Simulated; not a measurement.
Runs of the program on BiSb. It takes space group R3m (No. 160, trigonal). The conventional cell has a = 4.453 Å, b = 4.453 Å, c = 11.925 Å, α = 90.00°, β = 90.00°, γ = 120.00°. Bi (site symmetry 3m) has 3 Sb at 3.01 Å as nearest neighbours. Sb (site symmetry 3m) has 3 Bi at 3.01 Å as nearest neighbours. The cell comes from a database or a generator and needn't be the stable form of this composition.

```tsv
screening (1/Å)	gap on the mesh (eV)	pressure (GPa)	largest force (eV/Å)
0.3	0.50	(a)	(b)
0.15	0.65	(c)	0.36
0.4	0.46	-0.6	0.26
0.1	0.76	-1.3	0.38
0.2	0.58	-1.1	0.34
0.6	0.42	-0.2	0.20
```

Alike in all rows: task single point; level HSE06 form with a typed share of exact exchange; potentials or basis built-in PAW; no spin polarisation; cell as given; k mesh 4 × 4 × 4; cutoff (eV) 420; smearing fermi-dirac 0.05 eV; the mesh is coarse, so values aren't converged.

Fill in the values left out.

(a) -0.8; (b) 0.30; (c) -1.2.

Caveats: all runs use coarse meshes; spin-orbit coupling is left out, which as a rule narrows the gap of such compounds by several tenths of an eV; the PAW data sets come from PBE, with cores solved anew for the run's functional, which leaves a small shift of forces and pressure; the thresholds are loose for stress.

A k mesh can miss the band edges, and the runs leave out spin-orbit coupling on Bi, Sb.

Run times: 6 timed runs behind this (inputs of 2 atoms) needed 14 to 15 s of wall time each (median 15 s), on 2 threads of Intel Xeon 6975P-C (Granite Rapids). Launch command: `dft run input.yaml --threads 2 --pin off --max-ram 5632MiB --backend cpu --events-out ev --progress --plain --runs-dir out`. The hosts were shared, so the times are rough. The program was a development build.
